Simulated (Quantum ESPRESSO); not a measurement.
A run of Quantum ESPRESSO 7.5 is set up as follows.

File pw.in:

```
&CONTROL
  calculation = 'scf'
  prefix = 'pwscf'
  outdir = './tmp'
  pseudo_dir = './pseudo'
  tprnfor = .true.
  tstress = .true.
  disk_io = 'nowf'
/
&SYSTEM
  ibrav = 0
  nat = 4
  ntyp = 3
  ecutwfc = 60
  ecutrho = 480
  nbnd = 28
  occupations = 'smearing'
  smearing = 'fd'
  degauss = 0.00367493
  nspin = 2
  starting_magnetization(1) = 0.3214
  starting_magnetization(2) = 0
  starting_magnetization(3) = 0
/
&ELECTRONS
  conv_thr = 8d-10
  electron_maxstep = 120
  mixing_beta = 0.3
/
ATOMIC_SPECIES
Cr    51.9961 cr_pbe_v1.5.uspp.F.UPF
K     39.0983 K.pbe-spn-kjpaw_psl.1.0.0.UPF
O     15.9990 O.pbe-n-kjpaw_psl.0.1.UPF
CELL_PARAMETERS angstrom
   1.5221250000    0.8787992785    5.9640666667
  -1.5221250000    0.8787992785    5.9640666667
   0.0000000000   -1.7575985570    5.9640666667
ATOMIC_POSITIONS crystal
Cr     0.5000000000    0.5000000000    0.5000000000
K      0.0000000000    0.0000000000    0.0000000000
O      0.7759000000    0.7759000000    0.7759000000
O      0.2241000000    0.2241000000    0.2241000000
K_POINTS automatic
10 10 10 0 0 0
```

Potentials or basis: SSSP 1.3 efficiency PBE.

The run is started by

```bash
$ OMP_NUM_THREADS=1 pw.x -in pw.in > pw.out
```

Task: Predict the band gap on the k mesh.

Result: 1.22 eV, indirect (least direct gap 1.48 eV).

Task: What does it give for the site moments?

Result: Cr +2.46; K +0.00; O +0.01 μB.

Task: Predict the net moment.

Result: 3.00 μB per cell.

Stress tensor (GPa, compression positive):
```
4.90 0.00 0.00
0.00 4.90 0.00
0.00 0.00 0.82
```

Caveat: a cell with one magnetic atom can't hold antiferromagnetic order, which such compounds often take. A k mesh can miss the band edges.

Timing: the PBE single point behind this (4 atoms in its input) took 18 min of wall time on one thread of Arm Neoverse V1. The host was shared with other jobs, which can slow a run.
